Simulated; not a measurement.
**Relaxation of Ga₃Pt₂**

Theory: DFT r2SCAN, scalar-relativistic, plane waves, PAW. (500 eV cutoff, 12×12×8 k-mesh, Gaussian smearing of 0.10 eV, no spin polarisation)

What was changed: relaxed at 8 GPa.

Spin–orbit coupling is left out, which can shift energies with elements as heavy as these.

Other phases may be more stable at this pressure.

Command:

```bash
dft run input.yaml --threads 1 --pin off --max-ram 2560MiB --backend cpu --events-out ev --progress --plain --runs-dir out
```

Input:

```yaml
crystal:
  lattice:
    - [4.1680705794, 0.0, 0.0]
    - [-2.0840352897, 3.6096550065, 0.0]
    - [0.0, 0.0, 5.1814994234]
  atoms:
    - { symbol: Ga, position: [0.0, 0.0, 0.0] }
    - { symbol: Ga, position: [0.3333333333, 0.6666666667, 0.643206501] }
    - { symbol: Ga, position: [0.6666666667, 0.3333333333, 0.356793499] }
    - { symbol: Pt, position: [0.3333333333, 0.6666666667, 0.1670730786] }
    - { symbol: Pt, position: [0.6666666667, 0.3333333333, 0.8329269214] }
basis:
  ecutwfc: 500
kpoints:
  mp_grid: { grid: [12, 12, 8] }
hamiltonian:
  xc: r2scan
scf:
  occupations: { method: gaussian, width: 0.1 }
output:
  forces: true
  stress: true
  eigenvalues: true
relax:
  adjacent_minimum: "off"
  f_tol: 0.008
  max_steps: 50
  cell: { stress_tol: 0.08, p_target: 8.0 }
```

F is the free energy. Steps run on the plane waves of an earlier cell, but the last one, and at times one on the way, on a freshly chosen basis, so a repeated geometry can differ a little in energy. The relaxation lowers the enthalpy F + PV at the target pressure, so F itself can rise.

Steps:

```csv
step,F − F(1) (eV),largest force component (eV/Å),V (Å³/atom),P (GPa)
1,0.0000,0.024,15.591,8.36
2,-0.0112,0.004,15.635,7.80
3,-0.0077,0.004,15.621,7.97
4,-0.0078,0.004,15.621,7.97
```

Relaxed structure:

```xyz
5
Lattice="4.1678 0.0000 0.0000 -2.0839 3.6094 0.0000 0.0000 0.0000 5.1922" Properties=species:S:1:pos:R:3 pbc="T T T"
Ga    0.0000    0.0000    0.0000
Ga    0.0000    2.4063    3.3374
Ga    2.0839    1.2031    1.8548
Pt    0.0000    2.4063    0.8665
Pt    2.0839    1.2031    4.3257
```

Symmetry: P-3m1, No. 164, trigonal system. Conventional cell: a = 4.168 Å, b = 4.168 Å, c = 5.192 Å, α = 90.00°, β = 90.00°, γ = 120.00°. Around Ga (site symmetry -3m) lie 6 Pt at 2.56 Å. Ga (site symmetry 3m) is surrounded by 5 Pt at 2.47 to 2.72 Å and 3 Ga at 2.83 Å. Pt (site symmetry 3m) has 8 Ga at 2.47 to 2.72 Å as nearest neighbours.

The run converged. Time: 4.3 min on 1 thread of Arm Neoverse V1 (shared host), peak memory 0.82 GiB.